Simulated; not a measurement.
# NiS (Millerite) (R3m): band structure with PBEsol

Aim: the band structure of NiS (Millerite) with PBEsol.

All numbers are computed with an electronic-structure code; they aren't measurements. Logs are shortened: lines on timing, memory, paths and dates and some standing lists are left out, and cuts for length are marked.

### 1 The structure

Symmetry: R3m, No. 160, trigonal system. The conventional cell has a = 9.619 Å, b = 9.619 Å, c = 3.150 Å, α = 90.00°, β = 90.00°, γ = 120.00°. Ni (site symmetry m) has 5 S at 2.26 to 2.38 Å and 2 Ni at 2.53 Å as nearest neighbours. Around S (site symmetry m) lie 5 Ni at 2.26 to 2.38 Å.

### 2 Band structure, PBEsol, collinear spin, ferromagnetic start

File input.yaml:

```yaml
crystal:
  lattice:
    - [4.8095, 2.7767661197, 1.0499666667]
    - [-4.8095, 2.7767661197, 1.0499666667]
    - [0.0, -5.5535322393, 1.0499666667]
  atoms:
    - { symbol: Ni, position: [0.26362, 0.00019, 0.00019], spin: 1.0 }
    - { symbol: Ni, position: [0.00019, 0.00019, 0.26362], spin: 1.0 }
    - { symbol: Ni, position: [0.00019, 0.26362, 0.00019], spin: 1.0 }
    - { symbol: S, position: [0.3916, 0.7288, 0.7288] }
    - { symbol: S, position: [0.7288, 0.7288, 0.3916] }
    - { symbol: S, position: [0.7288, 0.3916, 0.7288] }
hamiltonian:
  xc: pbesol
  pseudopotentials: { kind: paw }
magnetization:
  spin_polarized: true
kpoints:
  mp_grid: { grid: [9, 9, 9] }
  band_path:
    path:
      - [0.0, 0.0, 0.0]
      - [0.3452482545, -0.6547517455, 0.3452482545]
      - [0.5, -0.5, 0.5]
      - [0.190496509, 0.190496509, 0.190496509]
      - [0.0, 0.0, 0.0]
      - [0.5, -0.5, 0.0]
      - [0.6547517455, -0.3452482545, -0.3452482545]
      - [0.809503491, -0.190496509, -0.190496509]
      - [0.5, 0.0, 0.0]
      - [0.5, -0.5, 0.5]
    npoints: 14
scf:
  occupations: { method: fermi_dirac, width: 0.05 }
  n_extra_bands: 15
output:
  forces: true
  stress: true
  eigenvalues: true
  fatbands: true
```

Potentials or basis: built-in PAW.

Launch:

```bash
> dft run input.yaml --threads 2 --pin off --max-ram 5632MiB --backend cpu --events-out ev --progress --plain --runs-dir out
```

The log of the run:

```text
Warning: RAYON_NUM_THREADS=2 ignored (pool sized by the plan → 2); use --threads N
scf.n_extra_bands = 15 over 36 filled bands (N_el = 72.0): the run solves 51 bands
Engine: dft, x86_64-unknown-linux-gnu
Pseudopotentials: kind: paw
Pseudopotential: Ni, paw, valence charge 18, recommended cutoff 420 eV (normal), Ni.paw
Pseudopotential: S, paw, valence charge 6, recommended cutoff 420 eV (normal), S.paw
Functional definition: PBEsol
  exchange = pbesol_x
  correlation = pbesol_c
Crystal: 6 atoms, lattice volume = 84.133 Å³
Basis set: ecut = 420 eV, 1659 PW (Γ), exchange–correlation on 80×80×80 points (8 copies of the dense FFT grid, shifted against one another)
Bands: 51, of which v1, the nominal top of the filled ones, is band 36 counted from 1 (35 counted from 0)
Symmetry: 6 space group operations
Space group: R3m (ITA 160), of the structure as read, at distance tolerance 4.4e-5 Å
Magnetic group: BNS 160.65 (UNI 1295), of the structure as read, at distance tolerance 4.4e-5 Å
k-points: 85 of 729 (time reversal used)
Non-local potential: Ni, projectors of the file, l = 0: 3, l = 1: 2, l = 2: 3, l = 3: 1
Non-local potential: S, projectors of the file, l = 0: 2, l = 1: 2, l = 2: 2
PAW form: soft (Blöchl's): semilocal exchange-correlation on the pseudo side does not see the compensation charge
PAW frozen core: Ni, regenerated for the run's functional, and the local potential with it (the file was generated under x = pbe(κ = 0.804, μ = 0.2195149727645171), c = pbe(β = 0.06672455060314922))
PAW frozen core: S, regenerated for the run's functional, and the local potential with it (the file was generated under x = pbe(κ = 0.804, μ = 0.2195149727645171), c = pbe(β = 0.06672455060314922))
PAW one-centre angular grid: Ni, 590 points (default); XC on 64 Gauss nodes
PAW one-centre angular grid: S, 110 points (default); XC on 64 Gauss nodes
Initial density: superposition of atomic densities (chi_scale 0.1, normalization cell)
Starting moments: Σ|m| = 3 μB on 3 of 6 sites
Initial wavefunctions: pseudopotential atomic-orbital guess
Functional: x = pbesol(κ = 0.804, μ = 0.12345679012345678), c = pbesol(β = 0.046)
iter 1 solved again at ethr=1.33e-3 eV; its pass at ethr=3.10e-3 eV (dr2=9.57e-1 eV) is discarded
SCF iter   1: F=—  HF=-20068.444973 eV  |F-HF|=—  |Δ(HF+E_count)|=         —  Δρ=8.73e-2 (↑8.73e-2 ↓7.02e-2)  dr2=9.79e-1  dr2_m=4.29e0  M=0.377 μB ∫|m|=0.480 μB  β_m=0.30  ethr=1.33e-3  ⟨swp⟩=2.2  Hψ=44949  notcnv=0
Mixer restart at iter 1: flushing history
preconditioner: auto → Kerker (q_TF=auto, 2.658 Å⁻¹)  [metal: Δε(μ)=0.021 eV  Ē_g=10.469 eV  σ=0.050 eV  W_gap=0.10  n_scr=30 (ndim 8)  ℏωp=28.0 eV  f_vac=0.000  D(μ)=3.24/eV (n_scr^D=30)]
[... 15 lines left out ...]
SCF converged after 11 iterations
Magnetization: 0.0000 μB (36.0000 up, 36.0000 down)
Absolute magnetization: 0.0000 μB (∫|ρ↑−ρ↓|, with the PAW one-centre terms)
Spin contamination: 0.0000 ħ² per cell (⟨S²⟩ above its minimum at these occupations)
Per-site moments (μB) at R_I (Å): [(9.860839594420946e-7, 0.9323619080954271), (9.860839593193152e-7, 0.932361908095427), (9.860839593886828e-7, 0.9323619080954271), (3.640787271341925e-7, 0.9323619080954271), (3.640787271641477e-7, 0.932361908095427), (3.6407872722566784e-7, 0.9323619080954271)]
Free energy (F): -20072.293906 eV
Harris-Foulkes:  -20072.293907 eV  (|F-HF|=6.00e-8)
Internal energy: -20072.266633 eV  (E = F + TS)
E sigma→0 (E₀):  -20072.280270 eV
Entropy (-TS):   -0.027274 eV (-4.546 meV/atom)
Fermi energy:    12.158024 eV
--- Per-component energies (eV) ---
  E_band       = -1107.813898
  E_kinetic    = 1169.024401
  E_local      = -14222.951928  (includes V_loc(G=0)·N_el)
  E_nonlocal   = 2003.887781
  E_hartree    = 6064.153763
  E_xc         = -541.002650
  E_vxc        = -589.293983  (∫ρ·V_xc dr)
  E_paw        = -6543.636955  (= ΣΔE_a)
  E_vpaw       = -1596.828872  (= ΣTr[D̂ρ^β])
  E_aug_tail   = 0.001346  (compensation charges beyond the density's cutoff)
  E_ewald      = -8002.520106
  E_core_change = 0.777714  (= ΣΔE_core)
  E_smearing   = -0.027274  (= −TS)
  E_closure    = -0.000000  (closes the sum)
  Σ components = -20072.293906   (vs F -20072.293906, Δ=0.00e0)
--- Forces (eV/Å), atoms counted from 1 ---
  atom   1  Ni    -0.03958135    -0.02285230    -0.00880243
  atom   2  Ni    -0.00000000     0.04570461    -0.00880243
  atom   3  Ni     0.03958135    -0.02285230    -0.00880243
  atom   4  S      0.15251438     0.08805422     0.00878103
  atom   5  S     -0.00000000    -0.17610844     0.00878103
  atom   6  S     -0.15251438     0.08805422     0.00878103
  max |Σ_I F_I| component: 6.42e-5 eV/Å
--- Stress (GPa, compression-positive) ---
       -7.950944       0.000000      -0.000000
        0.000000      -7.950944       0.000000
       -0.000000       0.000000      -7.862597
  P = ⅓ Tr σ = -7.9215 GPa (-79.215 kbar)
--- Band table (eV; the first three rows and the last of 170) ---
  k-point 0 ↑: bands = ["-91.1005", "-91.0937", "-91.0937", "-51.7336", "-51.7336", "-51.7080", "-51.6913", "-51.6843", "-51.6843", "-51.5761", "-51.5175", "-51.5175", "-3.4458", "-1.4023", "-1.4023", "5.7067", "5.7067", "5.7129", "6.7251", "8.1374", "8.1374", "8.3423", "8.3423", "8.5872", "8.8458", "9.7003", "9.9840", "9.9840", "9.9962", "10.4027", "10.4027", "10.6417", "10.6417", "11.2567", "11.9969", "12.9142", "12.9142", "13.0548", "13.0548", "15.9500", "18.6261", "18.6261", "19.5723", "20.4176", "20.4176", "20.6590", "21.2154", "21.2154", "21.6319", "22.1723", "22.8316"]
  k-point 1 ↑: bands = ["-91.1005", "-91.0936", "-91.0936", "-51.7335", "-51.7335", "-51.7079", "-51.6922", "-51.6851", "-51.6851", "-51.5760", "-51.5175", "-51.5175", "-3.2957", "-1.3491", "-1.3372", "5.5833", "5.7830", "6.0816", "6.8740", "7.8476", "7.8667", "8.1948", "8.3034", "8.3582", "8.8724", "9.6973", "9.9996", "10.0735", "10.1208", "10.3591", "10.3597", "10.6363", "10.6711", "11.3313", "11.6177", "12.2326", "12.2624", "13.2398", "13.2746", "16.7177", "18.7741", "19.2407", "19.3458", "19.9296", "20.1103", "20.7880", "21.2005", "21.2802", "21.4987", "22.3542", "22.5677"]
  k-point 2 ↑: bands = ["-91.1004", "-91.0935", "-91.0935", "-51.7333", "-51.7333", "-51.7077", "-51.6945", "-51.6873", "-51.6873", "-51.5758", "-51.5173", "-51.5173", "-2.8704", "-1.2091", "-1.1609", "5.6482", "6.0100", "6.5481", "7.0842", "7.1300", "7.2573", "7.3517", "8.1336", "8.3554", "9.0022", "9.7612", "10.0466", "10.1257", "10.1824", "10.3587", "10.4097", "10.6420", "10.7499", "11.1430", "11.4510", "11.6365", "11.6507", "13.1936", "13.3049", "17.1085", "17.9152", "17.9327", "18.7417", "20.4395", "20.8826", "21.1769", "21.3022", "21.9038", "22.1599", "22.3320", "22.4543"]
  k-point 84 ↓: bands = ["-91.1002", "-91.0933", "-91.0933", "-51.7329", "-51.7329", "-51.7071", "-51.6988", "-51.6914", "-51.6914", "-51.5753", "-51.5171", "-51.5171", "-1.2975", "-1.1507", "-1.1068", "4.9595", "5.4783", "5.5193", "6.4993", "7.1308", "7.2455", "7.9462", "8.0055", "8.1856", "9.4589", "9.7988", "9.9196", "9.9475", "10.2934", "10.2953", "10.6378", "10.6986", "10.7087", "10.8236", "11.3857", "11.5135", "12.4588", "12.6332", "13.4810", "15.6619", "17.0175", "17.0917", "18.7286", "18.7335", "19.2010", "19.8178", "20.0376", "20.3960", "21.5458", "22.2794", "22.3959"]
```

It took 63 s on 2 threads of Intel Xeon Platinum 8488C (Sapphire Rapids), shared host; peak memory 0.89 GiB.

What came out:

* Free energy: -20072.2939 eV
* Pressure: -7.9 GPa
* Largest force: 0.176 eV/Å
* Band gap on the k mesh: none (metal or under the smearing width)
* Net moment: 0.00 μB per cell
* Absolute moment: 0.00 μB per cell

Forces in eV/Å, atoms in the order of the input:
```
Ni  -0.040 -0.023 -0.009
Ni   0.000  0.046 -0.009
Ni   0.040 -0.023 -0.009
S    0.153  0.088  0.009
S    0.000 -0.176  0.009
S   -0.153  0.088  0.009
```

Stress tensor (GPa, compression positive):
```
-7.95  0.00  0.00
 0.00 -7.95  0.00
 0.00  0.00 -7.86
```

Levels at the corners of the path, in eV from the Fermi level:
Spin up:
| point | band 34 | band 35 | band 36 | band 37 | band 38 | band 39 |
| --- | --- | --- | --- | --- | --- | --- |
| Γ | -0.90 | -0.16 | 0.76 | 0.76 | 0.90 | 0.90 |
| P | -1.02 | -1.01 | 0.48 | 0.48 | 1.13 | 1.13 |
| Z | -1.33 | -0.68 | -0.68 | 0.32 | 0.32 | 1.45 |
| Q | -1.10 | -0.73 | -0.73 | 0.32 | 0.32 | 0.77 |
| Γ | -0.90 | -0.16 | 0.76 | 0.76 | 0.90 | 0.90 |
| F | -1.15 | -0.90 | 0.00 | 0.71 | 1.02 | 1.39 |
| P1 | -1.02 | -1.01 | 0.48 | 0.48 | 1.13 | 1.13 |
| Q1 | -1.10 | -0.73 | -0.73 | 0.32 | 0.32 | 0.77 |
| L | -1.34 | -1.11 | -0.98 | 0.48 | 0.62 | 0.96 |
| Z | -1.33 | -0.68 | -0.68 | 0.32 | 0.32 | 1.45 |
Spin down:
```
point  band 32  band 33  band 34  band 35  band 36  band 37  band 38  band 39  band 40  band 41
    Γ    -1.52    -1.52    -0.90    -0.16     0.76     0.76     0.90     0.90     3.79     6.47
    P    -1.57    -1.57    -1.02    -1.01     0.48     0.48     1.13     1.13     3.86     5.09
    Z    -1.45    -1.45    -1.33    -0.68    -0.68     0.32     0.32     1.45     3.47     4.90
    Q    -1.48    -1.48    -1.10    -0.73    -0.73     0.32     0.32     0.77     3.00     4.45
    Γ    -1.52    -1.52    -0.90    -0.16     0.76     0.76     0.90     0.90     3.79     6.47
    F    -1.57    -1.48    -1.15    -0.90     0.00     0.71     1.02     1.39     4.01     5.55
   P1    -1.57    -1.57    -1.02    -1.01     0.48     0.48     1.13     1.13     3.86     5.09
   Q1    -1.48    -1.48    -1.10    -0.73    -0.73     0.32     0.32     0.77     3.00     4.45
    L    -1.53    -1.44    -1.34    -1.11    -0.98     0.48     0.62     0.96     2.98     3.76
    Z    -1.45    -1.45    -1.33    -0.68    -0.68     0.32     0.32     1.45     3.47     4.90
```

Caveat: the PAW data sets come from PBE, with cores solved anew for the run's functional, which leaves a small shift of forces and pressure; the starting moments weren't kept. With open d or f shells a metallic result of PBEsol can be an artefact of self-interaction; +U or a hybrid may open a gap.
